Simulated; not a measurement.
Stress against strain in Pb

```xyz
2
Lattice="3.4800 0.0000 0.0000 -1.7400 3.0138 0.0000 0.0000 0.0000 5.5900" Properties=species:S:1:pos:R:3 pbc="T T T"
Pb    0.0000    2.0092    1.3975
Pb    1.7400    1.0046    4.1925
```

Atoms are numbered in the order listed.

The cell is COD entry 1537623, as deposited and not checked against the literature; nothing was relaxed.

Spin–orbit coupling is left out, though it moves levels of the heavy atoms by tenths of an eV or more.

All numbers below come from an electronic-structure code, DFT, PBE, all-electron LAPW, scalar-relativistic.

Numerical set-up: a Γ-centred 12×12×7 k mesh, Fermi–Dirac smearing of 0.05 eV, basis error target 0.5 meV/atom, no spin polarisation.

The strain is applied along the Cartesian axes of the cell as listed (the other components stay zero). Fractional coordinates are held (clamped ions).

σ is the change of stress from the unstrained cell, whose pressure is 3.98 GPa (positive in compression); in σ tension is positive, so slopes are stress–strain coefficients at that pressure. In a metal the k mesh adds noise.

Only quantities that a quadratic follows smoothly over the whole series are listed; rougher ones are left out.

| εxx = εyy | σzz (GPa) | σxx (GPa) |
| --- | --- | --- |
| -0.0300 | -3.93 | -4.52 |
| -0.0200 | -2.49 | -2.86 |
| -0.0100 | -1.19 | -1.35 |
| 0.0000 | 0.00 | 0.00 |
| 0.0200 | 1.71 | 2.37 |
| 0.0300 | 2.28 | 3.40 |

Question: Fit the series and read off the stiffness at zero strain.

Answer: Least-squares fits y = p0 + p1 x + p2 x² to the rows give σzz (GPa): p1 = 104, p2 = -890; σxx (GPa): p1 = 132, p2 = -640. So C13 + C23 = 104 GPa and C11 + C12 = 132 GPa, for these axes.

Question: One run, at εxx = εyy = 0.0100, is withheld. Predict its row.

Answer: The fits give 0.92, 1.26; the run gave 0.98, 1.23.

Timing: 7 timed runs behind this (inputs of 2 atoms) took 11 to 41 s of wall time each (median 24 s), on one thread of Arm Neoverse V1 or Intel Xeon Platinum 8488C (Sapphire Rapids), where recorded. Launch command of the longest: `dft run input.yaml --threads 1 --pin off --max-ram 3072MiB --backend cpu --events-out ev --progress --plain --runs-dir out`. Some hosts were shared, and the program was a development build.
